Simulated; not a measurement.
**Relaxation of Nb3Te4**

The start is Nb3Te4, a database entry, slightly rescaled. Where does it settle when we relax cell and atoms, and what is it like there?

Computed, not measured: unnamed code, DFT, r2SCAN, no spin polarisation, plane waves, PAW.

## Step 1: The structure

Symmetry: P6_3/m, No. 176, hexagonal system. The conventional cell has a = 10.578 Å, b = 10.578 Å, c = 3.615 Å, α = 90.00°, β = 90.00°, γ = 120.00°. Te (site symmetry m) is surrounded by 4 Nb at 2.74 to 2.92 Å. Nb (site symmetry m) is surrounded by 6 Te at 2.74 to 2.92 Å and 2 Nb at 2.95 Å. Around Te (site symmetry -6) lie 6 Nb at 2.85 Å.

Its coordinates follow in the input file.

The first density is read from a saved solution for the starting cell.

## Step 2: The relaxation

File input.yaml:

```yaml
crystal:
  lattice:
    - [10.578471, 0.0, 0.0]
    - [-5.289235, 9.161227, 0.0]
    - [0.0, 0.0, 3.615178]
  atoms:
    - { symbol: Te, position: [0.3389, 0.2731, 0.25] }
    - { symbol: Te, position: [0.0658, 0.3389, 0.75] }
    - { symbol: Te, position: [0.7269, 0.0658, 0.25] }
    - { symbol: Te, position: [0.6611, 0.7269, 0.75] }
    - { symbol: Te, position: [0.9342, 0.6611, 0.25] }
    - { symbol: Te, position: [0.2731, 0.9342, 0.75] }
    - { symbol: Nb, position: [0.4886, 0.1039, 0.25] }
    - { symbol: Nb, position: [0.3847, 0.4886, 0.75] }
    - { symbol: Nb, position: [0.8961, 0.3847, 0.25] }
    - { symbol: Nb, position: [0.5114, 0.8961, 0.75] }
    - { symbol: Nb, position: [0.6153, 0.5114, 0.25] }
    - { symbol: Nb, position: [0.1039, 0.6153, 0.75] }
    - { symbol: Te, position: [0.6667, 0.3333, 0.75] }
    - { symbol: Te, position: [0.3334, 0.6667, 0.25] }
  symmetry: { tolerance: 0.0003 }
kpoints:
  mp_grid: { grid: [3, 3, 8], shift: [0, 0, 0] }
magnetization:
  spin_polarized: false
scf:
  occupations: { method: fermi_dirac }
  lower_state_search: "off"
hamiltonian:
  pseudopotentials: { kind: paw }
  xc: r2scan
basis:
  ecutwfc: 500
  fft_grid_basis: typed
relax:
  max_steps: 40
  cell: { p_target: 0.0 }
  f_tol: 0.03
output:
  forces: true
  stress: true
  eigenvalues: true
  populations: true
  elf: true
  write_potential: true
  volumetric_format: npy
  dos:
    e_range: [-12, 8]
    de: 0.05
    projected: { site_lists: { Nb: [Nb], Te: [Te] } }
  bader: false
checkpoint:
  read: saved_state
```

The run is started by

```bash
$ dft run input.yaml --threads 2 --pin off --max-ram 3584MiB --backend cpu --events-out ev --progress --plain --runs-dir out
```

Output (excerpt; [...] marks lines left out):

```text
Warning: the atoms were moved onto the symmetric positions of the space group found under crystal.symmetry.tolerance 3.0e-4 (fractional; no operation is sought that the atoms, as they stand in a round, miss by more than twice it, and no atom is moved by as much as it), and the run uses [...]
Warning: RAYON_NUM_THREADS=2 ignored (pool sized by the plan → 2); use --threads N
[...]
Pseudopotentials: kind: paw
Pseudopotential: Te, paw, valence charge 16, recommended cutoff 500 eV (meta_gga), Te.paw
Pseudopotential: Nb, paw, valence charge 13, recommended cutoff 500 eV (meta_gga), Nb.paw
Functional definition: r2SCAN
[...]
Crystal: 14 atoms, lattice volume = 350.353 Å³
Basis set: ecut = 500 eV, 8923 PW (Γ), exchange–correlation on 320×320×108 points (64 copies of the dense FFT grid, shifted against one another)
Bands: 124, of which v1, the nominal top of the filled ones, is band 103 counted from 1 (102 counted from 0)
Symmetry: 12 space group operations
Space group: P63/m (ITA 176), of the structure as read, at distance tolerance 2.1e-3 Å
k-points: 15 of 72
[...]
SCF iter   1: F=-83347.959372 eV  HF=-83347.964454 eV  |F-HF|=5.08e-3  |Δ(HF+E_count)|=         —  Δρ=9.92e-4  dr2=4.80e-3  dr2_τ=2.75e-3  ethr=1.73e-6  ⟨swp⟩=3.1  Hψ=11306  notcnv=0
[...]
relax step   1: F+E_penalty+E_count = -83347.96313551 eV  Δ(F+E_penalty+E_count) = +0.000e0 eV  max|allowed force component| = 4.883e-1 eV/Å  Δτ_max = 0.0000 Å  P = +5.321 GPa  Ω = 350.353 Å³  (6 SCF iters, dr2 threshold 1.00e-7 eV, accepted)
[...]
relax step   3: F+E_penalty+E_count = -83348.28034411 eV  Δ(F+E_penalty+E_count) = -3.172e-1 eV  max|allowed force component| = 1.107e-1 eV/Å  Δτ_max = 0.0340 Å  P = -0.726 GPa  Ω = 373.377 Å³  energy of the carried Pulay correction = -5.623e-3 eV  (10 SCF iters, accepted)
[...]
relax step   4: F+E_penalty+E_count = -83348.28792251 eV  Δ(F+E_penalty+E_count) = -7.578e-3 eV  max|allowed force component| = 2.779e-2 eV/Å  Δτ_max = 0.0108 Å  P = +0.058 GPa  Ω = 370.694 Å³  energy of the carried Pulay correction = -4.986e-3 eV  (6 SCF iters, dr2 threshold 1.38e-6 eV, accepted)
[...]
SCF iter   1: F=-83348.287921 eV  HF=-83348.283878 eV  |F-HF|=4.04e-3  |Δ(HF+E_count)|=         —  Δρ=3.46e-4  dr2=3.72e-4  dr2_τ=8.13e-3  ethr=1.76e-7  ⟨swp⟩=2.8  Hψ=7074  notcnv=0
[...]
```

## Step 3: The output, continued

Output, continued:

```text
SCF iter   2: F=-83348.288130 eV  HF=-83348.288262 eV  |F-HF|=1.33e-4  |Δ(HF+E_count)|=   4.38e-3  Δρ=1.57e-4  dr2=1.84e-4  dr2_τ=8.08e-6  ethr=1.76e-7  ⟨swp⟩=2.0  Hψ=3488  notcnv=0
SCF iter   3: F=-83348.288205 eV  HF=-83348.288247 eV  |F-HF|=4.19e-5  |Δ(HF+E_count)|=   1.53e-5  Δρ=7.50e-5  dr2=5.29e-5  dr2_τ=1.38e-6  ethr=8.92e-8  ⟨swp⟩=2.0  Hψ=3202  notcnv=0
SCF iter   4: F=-83348.288249 eV  HF=-83348.288250 eV  |F-HF|=7.46e-7  |Δ(HF+E_count)|=   2.90e-6  Δρ=2.38e-5  dr2=1.61e-6  dr2_τ=1.45e-7  ethr=2.57e-8  ⟨swp⟩=2.0  Hψ=3145  notcnv=0
SCF iter   5: F=-83348.288616 eV  HF=-83348.288616 eV  |F-HF|=6.30e-8  |Δ(HF+E_count)|=   3.66e-4  Δρ=7.37e-6  dr2=1.75e-7  dr2_τ=1.10e-8  ethr=7.82e-10  ⟨swp⟩=2.0  Hψ=3188  notcnv=0
SCF iter   6: F=-83348.288616 eV  HF=-83348.288616 eV  |F-HF|=9.30e-9  |Δ(HF+E_count)|=   8.29e-9  Δρ=2.62e-6  dr2=1.39e-8  dr2_τ=1.37e-9  ethr=8.03e-12  ⟨swp⟩=8.1  Hψ=13238  notcnv=0
SCF 5 converged in 6 iterations: F = -83348.288616 eV  dr2 = 1.39e-8
relax step   5: F+E_penalty+E_count = -83348.28861570 eV  Δ(F+E_penalty+E_count) = -6.932e-4 eV  max|allowed force component| = 5.186e-3 eV/Å  Δτ_max = 0.0062 Å  P = +0.001 GPa  Ω = 370.724 Å³  energy of the carried Pulay correction = -4.993e-3 eV  (6 SCF iters, dr2 threshold 1.65e-8 eV, accepted)
Initial wavefunctions: pseudopotential atomic-orbital guess (no wavefunctions were taken with the density)
iter 1 solved again at ethr=1.18e-7 eV; its pass at ethr=3.10e-3 eV (dr2=2.43e-4 eV) is discarded
SCF iter   1: F=-83348.293783 eV  HF=-83348.293714 eV  |F-HF|=6.96e-5  |Δ(HF+E_count)|=         —  Δρ=1.10e-4  dr2=4.67e-6  dr2_τ=4.78e-5  ethr=1.18e-7  ⟨swp⟩=4.1  Hψ=12879  notcnv=0
preconditioner: auto → LDOS  [metal: Δε(μ)=0.079 eV  Ē_g=7.012 eV  σ=0.100 eV  W_gap=0.19  n_scr=116 (ndim 8)  ℏωp=17.0 eV  f_vac=0.097  D(μ)=5.59/eV (n_scr^D=18)  β→1.0]
SCF iter   2: F=-83348.294158 eV  HF=-83348.294158 eV  |F-HF|=2.01e-7  |Δ(HF+E_count)|=   4.44e-4  Δρ=8.22e-6  dr2=2.14e-7  dr2_τ=4.76e-8  ethr=2.27e-9  ⟨swp⟩=2.9  Hψ=3588  notcnv=0
SCF iter   3: F=-83348.294158 eV  HF=-83348.294158 eV  |F-HF|=9.70e-8  |Δ(HF+E_count)|=   5.74e-8  Δρ=3.12e-6  dr2=9.26e-8  dr2_τ=1.41e-9  ethr=1.04e-10  ⟨swp⟩=2.3  Hψ=3431  notcnv=0
SCF iter   4: F=-83348.294158 eV  HF=-83348.294158 eV  |F-HF|=4.51e-9  |Δ(HF+E_count)|=   2.71e-8  Δρ=1.06e-6  dr2=4.52e-9  dr2_τ=5.19e-10  ethr=4.49e-11  ⟨swp⟩=3.0  Hψ=3446  notcnv=0
SCF iter   5: F=-83348.294158 eV  HF=-83348.294158 eV  |F-HF|=5.82e-11  |Δ(HF+E_count)|=   2.18e-9  Δρ=2.28e-7  dr2=2.70e-10  dr2_τ=8.13e-12  ethr=2.20e-12  ⟨swp⟩=2.1  Hψ=3431  notcnv=0
SCF iter   6: F=-83348.294158 eV  HF=-83348.294158 eV  |F-HF|=2.91e-11  |Δ(HF+E_count)|=  5.82e-11  Δρ=8.54e-8  dr2=3.03e-11  dr2_τ=4.62e-12  ethr=1.00e-12  ⟨swp⟩=8.5  Hψ=9504  notcnv=0
SCF 6 converged in 6 iterations: F = -83348.294158 eV  dr2 = 3.03e-11
relax step   6: F+E_penalty+E_count = -83348.29415781 eV  Δ(F+E_penalty+E_count) = -5.542e-3 eV  max|allowed force component| = 5.107e-3 eV/Å  Δτ_max = 0.0000 Å  P = +0.009 GPa  Ω = 370.724 Å³  stress off target by 2.09e-2 GPa  SCF on the basis re-selected at this cell (its energy is not comparable with the rows above)  (6 SCF iters)
basis re-selected at this cell: Δ(F+E_penalty+E_count) = -5.542e-3 eV, ΔP = +0.008 GPa vs the last step (what re-selecting the basis moved, of the pressure what is left beyond the Pulay correction that the steps carried, after the strain that the cell walked since its last selection, with what the two solves' SCF thresholds leave and, on support functions, any second-order correction that the steps lacked; it is no measure of the basis error at this ecutwfc). This SCF's stress stands 2.09e-2 GPa from its target on what of the cell is left free (relax.cell.stress_tol is 5.00e-2 GPa) and its largest allowed force component is 5.11e-3 eV/Å (relax.f_tol is 3.00e-2 eV/Å): within both
SCF converged after 6 iterations
Free energy (F): -83348.294158 eV
Harris-Foulkes:  -83348.294158 eV  (|F-HF|=2.91e-11)
Internal energy: -83348.109160 eV  (E = F + TS)
E sigma→0 (E₀):  -83348.201659 eV
Entropy (-TS):   -0.184998 eV (-13.214 meV/atom)
Fermi energy:    11.838451 eV
--- Per-component energies (eV) ---
  E_band       = -2811.165185
  E_kinetic    = 3805.938008
  E_local      = -19627.400027  (includes V_loc(G=0)·N_el)
  E_nonlocal   = -1758.396029
  E_hartree    = 10363.860608
  E_xc         = -1940.564675
  E_vxc        = -2311.648764  (∫ρ·V_xc dr)
  E_paw        = -56039.160476  (= ΣΔE_a)
  E_vpaw       = -3789.150946  (= ΣTr[D̂ρ^β])
  E_aug_tail   = -0.000270  (compensation charges beyond the density's cutoff)
  E_vtau       = 141.771134  (kinetic-family band-sum trace: ∫τ·v_τ [+ j·A + Jᵃ·Aᵃ] dr)
  E_ewald      = -18153.510559
  E_core_change = 1.124259  (= ΣΔE_core)
  E_smearing   = -0.184998  (= −TS)
  E_closure    = -0.000000  (closes the sum)
  Σ components = -83348.294158   (vs F -83348.294158, Δ=0.00e0)
--- Forces (eV/Å), atoms counted from 1 ---
  atom   1  Te     0.00065961     0.00154559    -0.00000000
  atom   2  Te    -0.00100871     0.00134403     0.00000000
  atom   3  Te    -0.00166832    -0.00020156     0.00000000
  atom   4  Te    -0.00065961    -0.00154559     0.00000000
  atom   5  Te     0.00100871    -0.00134403    -0.00000000
  atom   6  Te     0.00166832     0.00020156    -0.00000000
  atom   7  Nb     0.00321763    -0.00403882    -0.00000000
  atom   8  Nb     0.00510653     0.00076714    -0.00000000
  atom   9  Nb     0.00188890     0.00480596     0.00000000
  atom  10  Nb    -0.00321763     0.00403882     0.00000000
  atom  11  Nb    -0.00510653    -0.00076714     0.00000000
  atom  12  Nb    -0.00188890    -0.00480596    -0.00000000
  atom  13  Te    -0.00000000    -0.00000000     0.00000000
  atom  14  Te     0.00000000     0.00000000    -0.00000000
  max |Σ_I F_I| component: 2.53e-18 eV/Å
--- Stress (GPa, compression-positive) ---
        0.003606       0.000000      -0.000000
       -0.000000       0.003606       0.000000
       -0.000000       0.000000       0.020858
  P = ⅓ Tr σ = 0.0094 GPa (0.094 kbar)
--- Band table (eV; the first three rows and the last of 15) ---
  k-point 0: bands = ["-45.1625", "-45.1610", "-45.1610", "-45.0831", "-45.0816", "-45.0816", "-26.3823", "-26.3823", "-26.3823", "-26.3823", "-26.3770", "-26.3769", "-26.3480", "-26.3480", "-26.3480", "-26.3480", "-25.8784", "-25.8776", "-25.8776", "-25.8742", "-25.8742", "-25.8736", "-25.8736", "-25.8729", "-25.8722", "-25.8720", "-25.8717", "-25.8717", "-25.8703", "-25.8641", "-25.8641", "-25.8623", "-25.8623", "-25.8611", "-25.8511", "-25.8499", "-25.8499", "-25.8498", "-25.8497", "-25.8497", "-25.8485", "-25.8485", "-25.8485", "-25.8462", "-25.8462", "-25.8455", "-20.7251", "-20.7116", "-20.7116", "-20.6289", "-20.6041", "-20.6041", "-20.5727", "-20.5650", "-20.5650", "-20.4609", "-20.4609", "-20.4605", "-20.3434", "-20.3381", "-20.3381", "-20.2539", "-20.2539", "-20.2489", "-1.7488", "-1.0887", "-0.3828", "-0.3828", "-0.2257", "-0.2257", "-0.1205", "0.3203", "6.3691", "6.3691", "6.4278", "6.4278", "6.9609", "7.2859", "7.2859", "7.4003", "7.4003", "7.4779", "8.6419", "9.0030", "9.0047", "9.3861", "9.5717", "9.5717", "10.0406", "10.0469", "10.0469", "10.2098", "10.2098", "10.2930", "10.2930", "10.6759", "10.9491", "11.1012", "11.1012", "11.1390", "11.1390", "11.5406", "11.6229", "11.8442", "11.8442", "12.9753", "12.9753", "12.9885", "13.0926", "13.3642", "13.3642", "13.6555", "13.6555", "13.9645", "13.9645", "14.4243", "14.4909", "14.6763", "14.6763", "14.7156", "14.7156", "14.7732", "15.2430", "15.2430"]
  k-point 1: bands = ["-45.1587", "-45.1572", "-45.1572", "-45.0854", "-45.0839", "-45.0839", "-26.3830", "-26.3830", "-26.3830", "-26.3830", "-26.3747", "-26.3746", "-26.3480", "-26.3480", "-26.3480", "-26.3480", "-25.8792", "-25.8782", "-25.8782", "-25.8750", "-25.8750", "-25.8739", "-25.8718", "-25.8718", "-25.8701", "-25.8701", "-25.8698", "-25.8698", "-25.8698", "-25.8638", "-25.8638", "-25.8622", "-25.8622", "-25.8612", "-25.8515", "-25.8506", "-25.8506", "-25.8504", "-25.8504", "-25.8493", "-25.8492", "-25.8480", "-25.8480", "-25.8460", "-25.8460", "-25.8455", "-20.7239", "-20.7105", "-20.7105", "-20.6293", "-20.6038", "-20.6038", "-20.5901", "-20.5833", "-20.5833", "-20.4675", "-20.4654", "-20.4654", "-20.3458", "-20.3417", "-20.3417", "-20.2493", "-20.2493", "-20.2446", "-1.5884", "-0.9924", "-0.2833", "-0.2833", "-0.1209", "-0.1209", "-0.0775", "0.3899", "6.4886", "6.4886", "6.5307", "6.5307", "7.0441", "7.3759", "7.3759", "7.3851", "7.4217", "7.4217", "8.3217", "8.4001", "9.0089", "9.2349", "9.2349", "9.4193", "9.6126", "9.6126", "9.6738", "10.1138", "10.1138", "10.1165", "10.1165", "10.5548", "10.7018", "11.0449", "11.0449", "11.1712", "11.1712", "11.2444", "11.6101", "11.7542", "11.7542", "12.9222", "12.9222", "13.3905", "13.4536", "13.4536", "13.4666", "13.6549", "13.6549", "13.9209", "14.0729", "14.0729", "14.3193", "14.4702", "14.4702", "14.7444", "15.0009", "15.0009", "15.2609", "15.2609"]
  k-point 2: bands = ["-45.1483", "-45.1468", "-45.1468", "-45.0921", "-45.0906", "-45.0906", "-26.3847", "-26.3847", "-26.3847", "-26.3847", "-26.3690", "-26.3690", "-26.3481", "-26.3481", "-26.3480", "-26.3480", "-25.8804", "-25.8794", "-25.8794", "-25.8770", "-25.8770", "-25.8762", "-25.8686", "-25.8672", "-25.8672", "-25.8660", "-25.8658", "-25.8658", "-25.8653", "-25.8634", "-25.8634", "-25.8620", "-25.8620", "-25.8617", "-25.8526", "-25.8519", "-25.8519", "-25.8518", "-25.8518", "-25.8507", "-25.8480", "-25.8469", "-25.8469", "-25.8455", "-25.8455", "-25.8452", "-20.7247", "-20.7122", "-20.7122", "-20.6651", "-20.6497", "-20.6497", "-20.5892", "-20.5727", "-20.5727", "-20.4885", "-20.4799", "-20.4799", "-20.3417", "-20.3410", "-20.3410", "-20.2476", "-20.2476", "-20.2435", "-1.1372", "-0.7347", "-0.0159", "-0.0159", "0.0211", "0.1475", "0.1475", "0.5464", "6.5579", "6.5579", "6.6870", "6.7354", "6.7354", "6.8200", "7.5646", "7.5646", "7.6081", "7.6081", "7.6644", "8.2276", "8.6906", "8.8663", "8.8663", "8.9163", "8.9163", "9.0682", "9.2196", "9.5312", "9.5312", "9.5760", "9.5760", "9.6666", "10.6318", "10.7430", "10.7430", "11.0384", "11.0384", "11.3347", "12.0509", "12.0589", "12.0589", "13.0313", "13.0313", "13.2736", "13.5844", "13.5844", "13.6930", "13.6930", "13.8269", "13.8961", "14.2946", "14.3030", "14.3591", "14.3591", "14.5610", "14.5610", "15.4810", "15.4810", "15.5196", "15.5196"]
  k-point 14: bands = ["-45.1175", "-45.1175", "-45.1161", "-45.1161", "-45.1161", "-45.1161", "-26.3871", "-26.3871", "-26.3871", "-26.3871", "-26.3610", "-26.3610", "-26.3481", "-26.3481", "-26.3481", "-26.3481", "-25.8810", "-25.8810", "-25.8802", "-25.8802", "-25.8801", "-25.8801", "-25.8644", "-25.8644", "-25.8634", "-25.8634", "-25.8634", "-25.8634", "-25.8605", "-25.8605", "-25.8604", "-25.8604", "-25.8602", "-25.8602", "-25.8536", "-25.8536", "-25.8535", "-25.8535", "-25.8535", "-25.8535", "-25.8446", "-25.8446", "-25.8445", "-25.8445", "-25.8444", "-25.8444", "-20.7284", "-20.7284", "-20.7275", "-20.7275", "-20.7218", "-20.7218", "-20.5399", "-20.5399", "-20.5225", "-20.5225", "-20.5225", "-20.5225", "-20.2950", "-20.2950", "-20.2917", "-20.2917", "-20.2851", "-20.2851", "-0.1947", "-0.1947", "0.3366", "0.3366", "0.5007", "0.5007", "0.5238", "0.5238", "5.3657", "5.3657", "6.4199", "6.4199", "6.7118", "6.7118", "7.0578", "7.0578", "7.8682", "7.8682", "8.1611", "8.1611", "8.3093", "8.3093", "8.3434", "8.3434", "8.9002", "8.9002", "8.9615", "8.9615", "9.3237", "9.3237", "9.3480", "9.3480", "10.3810", "10.3810", "10.5377", "10.5377", "10.9897", "10.9897", "12.7861", "12.7861", "12.9113", "12.9113", "13.6933", "13.6933", "13.7243", "13.7243", "13.9067", "13.9067", "14.0111", "14.0111", "14.3881", "14.3881", "14.4320", "14.4320", "15.0373", "15.0373", "15.3074", "15.3074", "15.9380", "15.9380"]
--- Relaxed structure (5 steps of the walk, 4 accepted, 1 SCFs on fresh bases) ---
  F+E_penalty+E_count = -83348.29415781 eV   max|allowed force component| = 5.107e-3 eV/Å   (the final SCF, on the basis selected at the relaxed cell)
  cell:  # Å, volume = 370.7238 Å³
    - [10.807289726404184, -2.94919314204276e-7, 0.0]
    - [-5.403644607794473, 9.359387596584256, 0.0]
    - [0.0, 0.0, 3.665103619875855]
  atoms:
    - { symbol: Te, position: [0.33819741705502193, 0.2741583105656394, 0.25000000000000006] }
    - { symbol: Te, position: [0.06403910648938256, 0.338197417055022, 0.7500000000000001] }
    - { symbol: Te, position: [0.7258416894343604, 0.0640391064893826, 0.25000000000000006] }
    - { symbol: Te, position: [0.661802582944978, 0.7258416894343607, 0.7500000000000001] }
    - { symbol: Te, position: [0.9359608935106174, 0.661802582944978, 0.25000000000000006] }
    - { symbol: Te, position: [0.2741583105656395, 0.9359608935106176, 0.7500000000000001] }
    - { symbol: Nb, position: [0.48872232633965274, 0.1011611714361582, 0.25000000000000006] }
    - { symbol: Nb, position: [0.3875611549034944, 0.48872232633965257, 0.7500000000000001] }
    - { symbol: Nb, position: [0.8988388285638418, 0.3875611549034944, 0.25000000000000006] }
    - { symbol: Nb, position: [0.5112776736603474, 0.898838828563842, 0.7500000000000001] }
    - { symbol: Nb, position: [0.6124388450965055, 0.5112776736603474, 0.25000000000000006] }
    - { symbol: Nb, position: [0.10116117143615816, 0.6124388450965055, 0.7500000000000001] }
    - { symbol: Te, position: [0.6666666666666666, 0.3333333333333333, 0.7500000000000001] }
    - { symbol: Te, position: [0.3333333333333333, 0.6666666666666665, 0.25000000000000006] }
--- Löwdin populations: 14 sites ---
  site symbol       q [e]
     0     Te     15.9357
     1     Te     15.9357
     2     Te     15.9357
     3     Te     15.9357
     4     Te     15.9357
     5     Te     15.9357
     6     Nb     12.9529
     7     Nb     12.9529
     8     Nb     12.9529
     9     Nb     12.9529
    10     Nb     12.9529
    11     Nb     12.9529
    12     Te     15.9348
    13     Te     15.9348
  spilling = 0.003876 (of n_electrons = 206.000000)
```

It took 6.7 min on 2 threads, shared host; peak memory 1.9 GiB.

The steps of the relaxation:

```csv
step,energy from step 1 (eV/cell),largest force component (eV/Å),pressure (GPa),volume (Å³)
1,0.0000,0.4883,5.32,350.35
2x,0.3274,0.7897,-6.22,399.83
3,-0.3172,0.1107,-0.73,373.38
4,-0.3248,0.0278,0.06,370.69
5,-0.3255,0.0052,0.00,370.72
6,-0.3310,0.0051,0.01,370.72
```

Step 1 is the start. Step 6 repeats the geometry before on a plane-wave basis chosen anew for that cell, so the energy can jump there without any move; the table keeps such jumps. 1 step was tried and not accepted (marked x).

| input's cell | before | after | change |
| --- | --- | --- | --- |
| a (Å) | 10.578 | 10.807 | +2.2 % |
| b (Å) | 10.578 | 10.807 | +2.2 % |
| c (Å) | 3.615 | 3.665 | +1.4 % |
| volume (Å³/atom) | 25.03 | 26.48 | +5.8 % |

The largest move, 0.03 Å, apart from the change of the cell, is shared by several atoms, Nb8 among them.

## Step 4: Total and projected density of states

States per cell by energy window, from dos.tsv and pdos.tsv (tetrahedra; eV from the Fermi level):

```csv
from,to,total,Nb d,Te p
-7.0,-6.0,1.22,0.24,0.79
-6.0,-5.0,8.00,1.71,5.22
-5.0,-4.0,8.99,2.27,6.00
-4.0,-3.0,10.71,3.19,6.81
-3.0,-2.0,14.72,4.86,9.02
-2.0,-1.0,9.38,5.89,3.12
-1.0,0.0,8.79,6.62,1.87
0.0,1.0,3.91,3.02,0.69
1.0,2.0,13.60,10.51,1.86
2.0,3.0,15.45,10.36,3.35
```

The bands computed are complete only to about 3.3 eV above the Fermi level.

## Step 5: How the electrons are shared

Gathered by element (positive charge: electrons given up): Löwdin charges also hold the electrons that the projection spills.

```csv
element,atoms,Löwdin charge (e)
Te,8,+0.06
Nb,6,+0.05
```

The Löwdin projection spills 0.4 % of the electrons and depends on the orbitals chosen; where it disagrees with Bader's partition, neither is an observable.

(Continued in part 2 of 2.)
